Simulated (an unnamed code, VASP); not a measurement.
**SrO in VASP and in the unnamed code**

```xyz
2
Lattice="0.0000 2.5698 2.5698 2.5698 0.0000 2.5698 2.5698 2.5698 0.0000" Properties=species:S:1:pos:R:3 pbc="T T T"
Sr    0.0000    0.0000    0.0000
O     2.5698    2.5698    2.5698
```

Alike in both runs: task relaxation of cell and atoms; functional PBE; dispersion D3(BJ); k mesh 8 × 8 × 8; occupations gaussian, width 0.02 eV; no spin polarisation.

```csv
,VASP,unnamed code
version,VASP 6.6.1,unnamed code
potentials or method,"VASP PAW PBE potentials, release 64 (Sr_sv, O)","scalar-relativistic, plane waves, PAW"
plane-wave cutoff (eV),600,420
valence electrons in the cell,16,16
```

```tsv
	VASP	unnamed code	unnamed code less VASP
gap on the k mesh at the Fermi level, each at its own relaxed structure (eV)	3.27	3.31	+0.044
relaxed volume (Å³/atom)	17.16	17.06	-0.095
relaxed cell length with the largest relative difference (Å)	3.648	3.641	-0.0067
```

A k mesh can miss the band edges. Zero-point motion and thermal expansion aren't in these numbers. PBE gaps usually lie below the measured ones, often by a third to a half.

Cost of the runs:

|  | VASP | unnamed code |
| --- | --- | --- |
| wall time | not given | 1.1 s |
| run on | 1 core | 4 threads |
| processor | Intel Xeon Platinum 8488C (Sapphire Rapids) | Arm Neoverse V2 |
| launch command | `mpirun -np 1 vasp_std > vasp.out` | `dft run input.yaml --threads 4 --pin off --max-ram 10240MiB --backend cpu --events-out ev --progress --plain --runs-dir out` |

Each time is that of a single run on a host shared with other jobs, which can slow it. The unnamed code's time covers its whole relaxation, of 4 steps. The unnamed code was a development build.
